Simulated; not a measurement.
# ReSe₂: vacancy hop by nudged elastic band

Launch command:

```bash
dft run input.yaml --threads 4 --pin off --max-ram 8192MiB --backend cpu --events-out ev --progress --plain --runs-dir out
```

The input file (plane waves):

```yaml
crystal:
  lattice:
    - [6.65499775, 0.0, 0.0]
    - [-6.33128502, 11.4502229, 0.0]
    - [-0.21173912, -2.07597086, 6.3318994]
  atoms:
    - { symbol: Se, position: [0.35790349, 0.24474681, 0.22284923] }
    - { symbol: Se, position: [0.6350947, 0.25536495, 0.77340115] }
    - { symbol: Re, position: [0.30397503, 0.15027439, 0.48995408] }
    - { symbol: Re, position: [0.69829319, 0.34856847, 0.50408068] }
    - { symbol: Se, position: [0.35710417, 0.48968777, 0.21718282] }
    - { symbol: Se, position: [0.11974978, 0.49156923, 0.71149086] }
    - { symbol: Se, position: [0.87779767, 0.00448371, 0.29559144] }
    - { symbol: Se, position: [0.11862947, 0.24272675, 0.70697054] }
    - { symbol: Se, position: [0.87791662, 0.25380968, 0.28902124] }
    - { symbol: Re, position: [0.3016976, 0.37162253, 0.49339245] }
    - { symbol: Re, position: [0.69978658, 0.12999519, 0.50412372] }
    - { symbol: Se, position: [0.36227873, 0.74410379, 0.22379744] }
    - { symbol: Se, position: [0.63750551, 0.75522505, 0.77645611] }
    - { symbol: Re, position: [0.30085683, 0.65231687, 0.49344048] }
    - { symbol: Re, position: [0.69553637, 0.84821585, 0.51020696] }
    - { symbol: Se, position: [0.36167295, 0.99330077, 0.22478967] }
    - { symbol: Se, position: [0.6403164, 0.50862614, 0.77905464] }
    - { symbol: Se, position: [0.12312912, 0.99342112, 0.704808] }
    - { symbol: Se, position: [0.87685232, 0.50607326, 0.2914082] }
    - { symbol: Se, position: [0.1214514, 0.7449588, 0.70320939] }
    - { symbol: Se, position: [0.87010901, 0.75407689, 0.29170162] }
    - { symbol: Re, position: [0.30025091, 0.87212026, 0.49481008] }
    - { symbol: Re, position: [0.69644247, 0.62788762, 0.50342296] }
kpoints:
  mp_grid: { grid: [3, 2, 2] }
magnetization:
  spin_polarized: false
scf:
  occupations: { method: cold, width: 0.15 }
hamiltonian:
  pseudopotentials: { kind: paw }
  xc: pbesol
basis:
  ecutwfc: 420
neb:
  images: 3
  relax_end_points: true
  climbing: true
  f_tol: 0.05
  max_iterations: 40
  order_check: false
  final_atoms:
    - { symbol: Se, position: [0.35790349, 0.24474681, 0.22284923] }
    - { symbol: Se, position: [0.6350947, 0.25536495, 0.77340115] }
    - { symbol: Re, position: [0.30397503, 0.15027439, 0.48995408] }
    - { symbol: Re, position: [0.69829319, 0.34856847, 0.50408068] }
    - { symbol: Se, position: [0.35710417, 0.48968777, 0.21718282] }
    - { symbol: Se, position: [0.11974978, 0.49156923, 0.71149086] }
    - { symbol: Se, position: [0.87779767, 0.00448371, 0.29559144] }
    - { symbol: Se, position: [-0.3628699, 0.00834964, 0.78483605] }
    - { symbol: Se, position: [0.87791662, 0.25380968, 0.28902124] }
    - { symbol: Re, position: [0.3016976, 0.37162253, 0.49339245] }
    - { symbol: Re, position: [0.69978658, 0.12999519, 0.50412372] }
    - { symbol: Se, position: [0.36227873, 0.74410379, 0.22379744] }
    - { symbol: Se, position: [0.63750551, 0.75522505, 0.77645611] }
    - { symbol: Re, position: [0.30085683, 0.65231687, 0.49344048] }
    - { symbol: Re, position: [0.69553637, 0.84821585, 0.51020696] }
    - { symbol: Se, position: [0.36167295, 0.99330077, 0.22478967] }
    - { symbol: Se, position: [0.6403164, 0.50862614, 0.77905464] }
    - { symbol: Se, position: [0.12312912, 0.99342112, 0.704808] }
    - { symbol: Se, position: [0.87685232, 0.50607326, 0.2914082] }
    - { symbol: Se, position: [0.1214514, 0.7449588, 0.70320939] }
    - { symbol: Se, position: [0.87010901, 0.75407689, 0.29170162] }
    - { symbol: Re, position: [0.30025091, 0.87212026, 0.49481008] }
    - { symbol: Re, position: [0.69644247, 0.62788762, 0.50342296] }
```

Origin of the cell: a database entry, scaled a little.

The cell is 1×2×1 cells of ReSe2 with one Se taken out; atom 8 (Se) hops into the empty site, 3.37 Å away before the end points are relaxed. All atoms were shaken by about 0.02 Å first.

Output (shortened):

```
Warning: neb: disabling space-group detection — the band's intermediate images generally break the endpoint symmetry, so no spatial operation reduces the k-mesh or symmetrises the density, ex […]
Pseudopotentials: kind: paw
Pseudopotential: Se, paw, valence charge 16, recommended cutoff 420 eV (normal), Se.paw
Pseudopotential: Re, paw, valence charge 15, recommended cutoff 420 eV (normal), Re.paw
Functional definition: PBEsol
  exchange = pbesol_x
  correlation = pbesol_c
parallel-image band execution: 3 concurrent image workers
NEB image 0
Crystal: 23 atoms, lattice volume = 482.498 Å³
Basis set: ecut = 420 eV, 9383 PW (Γ), exchange–correlation on 90×180×90 points (8 copies of the dense FFT grid, shifted against one another)
Bands: 216, of which v1, the nominal top of the filled ones, is band 180 counted from 1 (179 counted from 0)
Symmetry: 1 space group operations
k-points: 8 of 12 (time reversal used)
[… 6 lines left out …]
Initial density: superposition of atomic densities (neutral atoms: chi_scale 0, normalization atom), corrected by the library's trained network
Functional: x = pbesol(κ = 0.804, μ = 0.123457), c = pbesol(β = 0.046)
SCF iter   1: F=—  HF=-167264.847666 eV  Δρ=8.76e-3  dr2=2.92e-1  defer=10
SCF iter   2: F=—  HF=-167264.875110 eV  S|Δr|=    0.00e0  Δρ=6.68e-3  dr2=6.16e-1  defer=220
SCF iter   3: F=—  HF=-167264.830616 eV  S|Δr|=    0.00e0  Δρ=5.05e-3  dr2=3.84e-1  defer=220
[… 6 lines left out …]
SCF iter  10: F=—  HF=-167264.791799 eV  S|Δr|=    0.00e0  Δρ=8.83e-6  dr2=5.90e-7  defer=21
SCF iter  11: F=—  HF=-167264.791799 eV  S|Δr|=    0.00e0  Δρ=4.83e-6  dr2=1.49e-7  defer=21
SCF iter  12: F=-167264.791799 eV  HF=-167264.791799 eV  S|Δr|=    0.00e0  Δρ=2.50e-6  dr2=4.13e-8
NEB iter   1: max|band force component| = 8.270e0 eV/Å  barrier→ = 4.5951 eV  barrier← = 4.9458 eV  Δτ_max = 0.2000 Å  (107 SCF iters)
NEB iter   2: max|band force component| = 1.190e0 eV/Å  barrier→ = 2.8106 eV  barrier← = 3.1613 eV  Δτ_max = 0.1500 Å  (34 SCF iters)
NEB iter   3: max|band force component| = 5.981e-1 eV/Å  barrier→ = 2.2912 eV  barrier← = 2.6418 eV  Δτ_max = 0.2000 Å  (35 SCF iters)
NEB iter   4: max|band force component| = 4.625e-1 eV/Å  barrier→ = 2.0981 eV  barrier← = 2.4488 eV  CI = image 2  Δτ_max = 0.2000 Å  (31 SCF iters)
NEB iter   5: max|band force component| = 3.014e-1 eV/Å  barrier→ = 2.1151 eV  barrier← = 2.4657 eV  CI = image 2  Δτ_max = 0.0994 Å  (32 SCF iters)
NEB iter   6: max|band force component| = 3.102e-1 eV/Å  barrier→ = 2.0954 eV  barrier← = 2.4460 eV  CI = image 2  Δτ_max = 0.0497 Å  (29 SCF iters)
NEB iter   7: max|band force component| = 2.514e-1 eV/Å  barrier→ = 2.0981 eV  barrier← = 2.4488 eV  CI = image 2  Δτ_max = 0.0240 Å  (25 SCF iters)
NEB iter   8: max|band force component| = 1.228e-1 eV/Å  barrier→ = 2.0903 eV  barrier← = 2.4409 eV  CI = image 2  Δτ_max = 0.0274 Å  (25 SCF iters)
NEB iter   9: max|band force component| = 6.867e-2 eV/Å  barrier→ = 2.0866 eV  barrier← = 2.4372 eV  CI = image 2  Δτ_max = 0.0108 Å  (29 SCF iters)
NEB iter  10: max|band force component| = 4.540e-2 eV/Å  barrier→ = 2.0854 eV  barrier← = 2.4360 eV  CI = image 2  Δτ_max = 0.0000 Å  (27 SCF iters)
--- NEB band (5 images, 10 band iterations, 374 SCF iterations, 321 more in tests of the images' electronic states and relaxations of end points) ---
  forward barrier  = 2.085365 eV
  backward barrier = 2.436003 eV
  lagrangian_above_aufbau_ev (what the smearing adds, to first order; not taken off the barriers): saddle image +0.017494 eV, end points +0.000000 and +0.000000 eV
  climbing image's point = of an order that was not read
  energies are F+E_penalty+E_count in eV, relative to image 0
  image     s (Å)  Δ vs image 0  max|band force component| (eV/Å)
      0    0.0000      0.000000                                 —
      1    0.7303      1.050522                          2.834e-2
  *   2    1.4606      2.085365                          4.540e-2
      3    2.4054      1.158397                          2.595e-2
      4    3.3502     -0.350639                                 —
```

The converged band:

```tsv
image	path over all atoms (Å)	ΔF (eV)	Se x	y	z (Å)
0	0.00	0.000	-1.01	1.24	4.58
1	0.73	1.051	-1.12	0.67	4.69
2	1.46	2.085	-1.28	0.01	4.72
3	2.41	1.158	-1.82	-0.77	4.76
4	3.35	-0.351	-2.44	-1.37	4.81
```

Highest image (2), forces in eV/Å:

```xyz
23
Lattice="6.655 0.000 0.000 -6.331 11.450 0.000 -0.212 -2.076 6.332" Properties=species:S:1:pos:R:3:forces:R:3 pbc="T T T" image=2
Se    0.826    2.216    1.303   -0.003    0.006    0.001
Se    2.286    1.334    5.022   -0.024    0.018    0.006
Re    0.777    0.626    3.200    0.000   -0.003    0.006
Re    2.268    2.938    3.159   -0.004    0.014    0.009
Se   -0.859    5.102    1.521    0.006    0.011   -0.001
Se   -2.450    4.117    4.434    0.001   -0.005    0.013
Se    5.590   -0.526    1.791   -0.002    0.001    0.001
Se   -1.285    0.009    4.722    0.008    0.000   -0.017
Se    4.159    2.391    1.619    0.000    0.014   -0.010
Re   -0.532    3.207    3.104    0.016   -0.031    0.004
Re    3.635    0.546    3.092    0.045   -0.040    0.010
Se   -2.144    7.992    1.300   -0.004   -0.007   -0.002
Se   -0.865    7.176    5.054    0.006   -0.002    0.005
Re   -2.254    6.407    3.172   -0.006   -0.008   -0.013
Re   -0.732    8.753    3.183    0.010    0.008    0.002
Se   -4.102   10.823    1.553   -0.007   -0.001   -0.007
Se    0.869    4.190    4.840   -0.008   -0.007    0.006
Se   -5.346    9.862    4.421   -0.018    0.009    0.005
Se    2.459    5.189    1.938   -0.007    0.003   -0.008
Se   -4.128    7.088    4.643    0.005    0.001    0.009
Se    1.153    8.010    1.750    0.000   -0.014    0.009
Re   -3.490    8.914    3.136   -0.005    0.003   -0.006
Re    0.483    6.161    3.242   -0.011    0.030   -0.022
```

Barrier of this path: 2.09 eV forwards, 2.44 eV backwards, after 10 band iterations.

Caveats: no moments, though an odd count or open d shells may carry them; no spin-orbit coupling, though heavy elements are present; the k mesh is coarse if the cell is a metal; a small cell with a neutral vacancy and no spin, whose shape can make like sites unlike; the cell is held at a rescaled volume, and strain moves barriers; the hop was drawn among near neighbours and need not be the easiest path; few images and a loose tolerance, and neither the top nor the ends were tested for their order.

Time: 24 min on 4 threads of AMD EPYC 7R43 64-Core Processor (Zen 3), on a shared host, peak memory 4.1 GiB, from the program's own first density.
